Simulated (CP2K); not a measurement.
Here is a CP2K 2026.2 calculation.

The input mnpt3_scf.inp:

```
&GLOBAL
  PROJECT mnpt3_scf
  RUN_TYPE ENERGY_FORCE
  PRINT_LEVEL LOW
&END GLOBAL
&FORCE_EVAL
  METHOD QS
  STRESS_TENSOR ANALYTICAL
  &DFT
    BASIS_SET_FILE_NAME BASIS_MOLOPT_UCL
    POTENTIAL_FILE_NAME GTH_POTENTIALS
    UKS T
    MULTIPLICITY 6
    &MGRID
      CUTOFF 500
      REL_CUTOFF 60
      NGRIDS 4
    &END MGRID
    &QS
      METHOD GPW
      EPS_DEFAULT 1.0E-10
    &END QS
    &KPOINTS
      SCHEME MONKHORST-PACK 7 7 7
      GAMMA_CENTERED T
      SYMMETRY T
      SYMMETRY_BACKEND SPGLIB
    &END KPOINTS
    &SCF
      SCF_GUESS ATOMIC
      EPS_SCF 1.0E-6
      MAX_SCF 150
      ADDED_MOS 26 31
      CHOLESKY OFF
      EPS_EIGVAL 1.0E-7
      &DIAGONALIZATION ON
        ALGORITHM STANDARD
      &END DIAGONALIZATION
      &MIXING ON
        METHOD PULAY_MIXING
        ALPHA 0.4
        BETA 1.5
        NBUFFER 6
      &END MIXING
      &SMEAR ON
        METHOD FERMI_DIRAC
        ELECTRONIC_TEMPERATURE 580.23
      &END SMEAR
    &END SCF
    &XC
      &XC_FUNCTIONAL PBE
      &END XC_FUNCTIONAL
    &END XC
    &PRINT
      &KPOINTS ON
      &END KPOINTS
      &MULLIKEN ON
      &END MULLIKEN
      &MO ON
        ENERGIES T
        OCCUPATION_NUMBERS T
        &EACH
          QS_SCF 0
        &END EACH
        ADD_LAST NUMERIC
      &END MO
      &LOWDIN ON
      &END LOWDIN
      &HIRSHFELD ON
        SHAPE_FUNCTION DENSITY
      &END HIRSHFELD
    &END PRINT
  &END DFT
  &SUBSYS
    &CELL
      ABC 3.9000000000 3.9000000000 3.9000000000
      ALPHA_BETA_GAMMA 90.0000000000 90.0000000000 90.0000000000
      PERIODIC XYZ
    &END CELL
    &COORD
      SCALED
      Pt  0.5000000000 0.5000000000 0.0000000000
      Pt  0.5000000000 0.0000000000 0.5000000000
      Pt  0.0000000000 0.5000000000 0.5000000000
      Mn  0.0000000000 0.0000000000 0.0000000000
    &END COORD
    &KIND Pt
      BASIS_SET TZVP-MOLOPT-SR-GTH-q18
      POTENTIAL GTH-PBE-q18
    &END KIND
    &KIND Mn
      BASIS_SET TZVP-MOLOPT-SR-GTH-q15
      POTENTIAL GTH-PBE-q15
      MAGNETIZATION 4.0
    &END KIND
    &PRINT
      &ATOMIC_COORDINATES ON
      &END ATOMIC_COORDINATES
      &CELL ON
      &END CELL
    &END PRINT
  &END SUBSYS
  &PRINT
    &FORCES ON
    &END FORCES
    &STRESS_TENSOR ON
    &END STRESS_TENSOR
  &END PRINT
&END FORCE_EVAL
```

Potentials or basis: GTH_POTENTIALS Pt GTH-PBE-q18, Mn GTH-PBE-q15; TZVP-MOLOPT-SR-GTH basis.

Run with:

```sh
$ OMP_NUM_THREADS=1 cp2k.psmp -i mnpt3_scf.inp -o mnpt3_scf.out
```

Predict the Hirshfeld charges.

Pt +0.04; Mn -0.12 e.

What does it give for the Mulliken charges?

Pt -0.08; Mn +0.25 e.

The run has no spin-orbit coupling, so splittings on Pt are missing.

The PBE single point behind this (4 atoms in its input) took 2.2 min of wall time on one thread of Arm Neoverse V2. The host was shared with other jobs.
